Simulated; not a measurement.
KBaYSi2O7, one structure, two calculations

Cell: a computed structure from the Materials Project (it need not be an observed phase), taken as it stands.

```cif
data_KBaYSi2O7
_symmetry_space_group_name_H-M 'P2_1/c'
_symmetry_Int_Tables_number 14
_cell_length_a 9.8855
_cell_length_b 5.7873
_cell_length_c 14.4049
_cell_angle_alpha 90.000
_cell_angle_beta 116.995
_cell_angle_gamma 90.000
loop_
_atom_site_label
_atom_site_type_symbol
_atom_site_symmetry_multiplicity
_atom_site_Wyckoff_symbol
_atom_site_fract_x
_atom_site_fract_y
_atom_site_fract_z
K K 4 e 0.9935 0.7639 0.3617
Ba Ba 4 e 0.4651 0.2690 0.3283
Y Y 4 e 0.2605 0.2405 0.0212
Si13 Si 4 e 0.6735 0.2283 0.6214
Si14 Si 4 e 0.1711 0.7450 0.6461
O21 O 4 e 0.7419 0.9993 0.8491
O22 O 4 e 0.5196 0.2423 0.6380
O23 O 4 e 0.2989 0.4650 0.9079
O24 O 4 e 0.9912 0.7603 0.0645
O28 O 4 e 0.1781 0.7969 0.7637
O29 O 4 e 0.3232 0.5805 0.4606
O35 O 4 e 0.7365 0.4616 0.8731
```

One atom of each set is listed.

First run. Computed with an electronic-structure code: DFT, PBE, plane waves and PAW, scalar-relativistic, 420 eV cutoff, Γ-centred 3×4×2 k-points, Fermi–Dirac smearing 0.02 eV.

| site | V_zz (10²¹ V/m²) | η |
| --- | --- | --- |
| K | -1.76 | 0.81 |
| Ba | -6.69 | 0.30 |
| Y | -1.99 | 0.65 |
| Si13 | 2.48 | 0.18 |
| Si14 | 2.53 | 0.36 |
| O21 | 4.89 | 0.06 |
| O22 | 4.67 | 0.18 |
| O23 | 4.54 | 0.10 |
| O24 | 4.83 | 0.16 |
| O28 | 7.03 | 0.51 |
| O29 | 4.63 | 0.10 |
| O35 | 4.59 | 0.06 |

Second run. The same atoms and settings, except that the functional is r2SCAN and the cutoff is 500 eV.

Task: Given the first result, estimate the second.

Result: 

```json
{"site": "K", "V_zz": "-1.88", "η": "0.80", "change of V_zz": "-0.12"}
{"site": "Ba", "V_zz": "-7.07", "η": "0.31", "change of V_zz": "-0.38"}
{"site": "Y", "V_zz": "-2.02", "η": "0.57", "change of V_zz": "-0.03"}
{"site": "Si13", "V_zz": "2.53", "η": "0.20", "change of V_zz": "+0.05"}
{"site": "Si14", "V_zz": "2.58", "η": "0.37", "change of V_zz": "+0.05"}
{"site": "O21", "V_zz": "4.88", "η": "0.07", "change of V_zz": "-0.01"}
{"site": "O22", "V_zz": "4.70", "η": "0.16", "change of V_zz": "+0.03"}
{"site": "O23", "V_zz": "4.45", "η": "0.02", "change of V_zz": "-0.09"}
{"site": "O24", "V_zz": "4.66", "η": "0.18", "change of V_zz": "-0.17"}
{"site": "O28", "V_zz": "6.95", "η": "0.51", "change of V_zz": "-0.08"}
{"site": "O29", "V_zz": "4.51", "η": "0.10", "change of V_zz": "-0.12"}
{"site": "O35", "V_zz": "4.52", "η": "0.02", "change of V_zz": "-0.07"}
```

The largest change of V_zz is on Ba, from -6.69 to -7.07. In per cent, |V_zz| changes by +6 on K, +6 on Ba, +2 on Y, +2 on Si, -3 to +1 on O (all sites that start above 0.5).

Without spin–orbit coupling (the program notes it for Ba and Y) the gradients can shift by some per cent, and by up to a factor of two, as the program warns.
For the second run: The largest force is 0.4 eV/Å, so the atoms aren't at the calculated equilibrium and relaxing them would move these values.

Of two timed runs behind this (inputs of 48 atoms), the shorter took 2.2 min of wall time and the longer 3.8 min, on one thread of Intel Xeon 6975P-C (Granite Rapids). Launch command: `dft run input.yaml --threads 1 --pin off --max-ram 3072MiB --backend cpu --events-out ev --progress --plain --runs-dir out`. The hosts were shared with other jobs. The program was a development build.
